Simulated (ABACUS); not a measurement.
NbGa3 under changes of volume

One of the cells (15.655 Å³/atom); the others are scaled copies at fixed shape and fractional positions:

```
Nb Ga
1.0
    -1.89650    1.89650    4.35245
     1.89650   -1.89650    4.35245
     1.89650    1.89650   -4.35245
Nb Ga
1 3
Direct
  0.00000 0.00000 0.00000
  0.25000 0.75000 0.50000
  0.75000 0.25000 0.50000
  0.50000 0.50000 0.00000
```

```yaml
Program: ABACUS 3.10.1
Functional: PBE
Potentials_or_basis: PseudoDojo NC SR 0.4.1 PBE standard
Cutoff: 1116 eV
Density_cutoff: 4463 eV
Basis: plane waves
k_mesh: 10 × 10 × 10
Occupations: fermi-dirac, width 0.05 eV
Spin: no spin polarisation
```

```tsv
volume (Å³/atom)	energy over the lowest point (meV/atom)	pressure (GPa)
14.715	?	?
15.028	31.72	10.1
15.341	15.24	6.8
15.655	4.89	3.8
15.968	0.00	1.2
16.281	0.01	-1.2
16.594	4.44	-3.3
```

Task: What does the run at 14.715 Å³/atom give?

Result: Energy over the lowest point 55.04 meV/atom; pressure 13.8 GPa.

Worked out: A Birch-Murnaghan fit of order 3 (a polynomial in V^(-2/3)) to the other rows has its minimum at 16.12 Å³/atom with B0 = V·E''(V) = 122 GPa and B' = 4.6 at fixed shape and positions, which overstates the stiffness. It gives 54.99 meV/atom at 14.715 Å³/atom, against the run's 55.04, and -dE/dV = 13.8 GPa, against 13.8.

Energies are extrapolated to zero smearing.

Caveats: there are fewer bands than atomic start orbitals, so a level may be missed at k points of high symmetry.

Run times: 7 timed runs behind this (PBE equation of state; inputs of 4 atoms) needed 3.4 to 3.7 min of wall time each (median 3.6 min), on 4 MPI ranks of Intel Xeon Platinum 8259CL (Skylake/Cascade Lake). Launch command: `OMP_NUM_THREADS=1 mpirun -np 4 abacus > log`. The hosts were shared with other jobs.
